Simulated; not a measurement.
## A run on AlNi2 that went wrong

Intended: AlNi2, PBEsol, plane waves and PAW. The input:

```yaml
crystal:
  lattice:
    - [3.9740030242, 0.0, 0.0]
    - [-1.9870015121, 3.4415875737, 0.0]
    - [0.0, 0.0, 4.90425882]
  atoms:
    - { symbol: Al, position: [0.3333333333, 0.6666666667, 0.18987406], spin: 2.0 }
    - { symbol: Al, position: [0.6666666667, 0.3333333333, 0.81012594] }
    - { symbol: Ni, position: [0.3333333333, 0.6666666667, 0.68511004] }
    - { symbol: Ni, position: [0.6666666667, 0.3333333333, 0.31488996] }
    - { symbol: Ni, position: [0.0, 0.0, 0.5] }
    - { symbol: Ni, position: [0.0, 0.0, 0.0] }
basis:
  ecutwfc: 420
kpoints:
  mp_grid: { grid: [12, 12, 8] }
hamiltonian:
  xc: pbesol
scf:
  occupations: { method: gaussian, width: 0.1 }
output:
  forces: true
  stress: true
  eigenvalues: true
  populations: true
magnetization:
  spin_polarized: false
```

Command:

```bash
dft run input.yaml --threads 1 --pin off --max-ram 2560MiB --backend cpu --events-out ev --progress --plain --runs-dir out
```

The program printed:

```text
Error: inconsistent input (magnetization.spin_polarized): false but per-atom `spin:`, `per_species`, `initial_magnetization`, `magnetic_field`, or `spin_locking` is set
```

Question: Why did this happen?

Answer: The fault is starting moments without spin polarisation. Moments need two spin channels. The cure is the moments removed, as this run is meant to be without spin (a magnetic crystal would need spin polarisation switched on instead).

The change to the input:

```diff
 crystal:
   atoms:
-    - { symbol: Al, position: [0.3333333333, 0.6666666667, 0.18987406], spin: 2.0 }
+    - { symbol: Al, position: [0.33333333, 0.66666667, 0.18987406] }
-magnetization:
-  spin_polarized: false
```

Result of the mended run: a pressure of 0.11 GPa, a largest force of 0.059 eV/Å, no gap.

The mended run took 47 s on 1 thread of Arm Neoverse N1, with other jobs on the host, peak memory 0.52 GiB.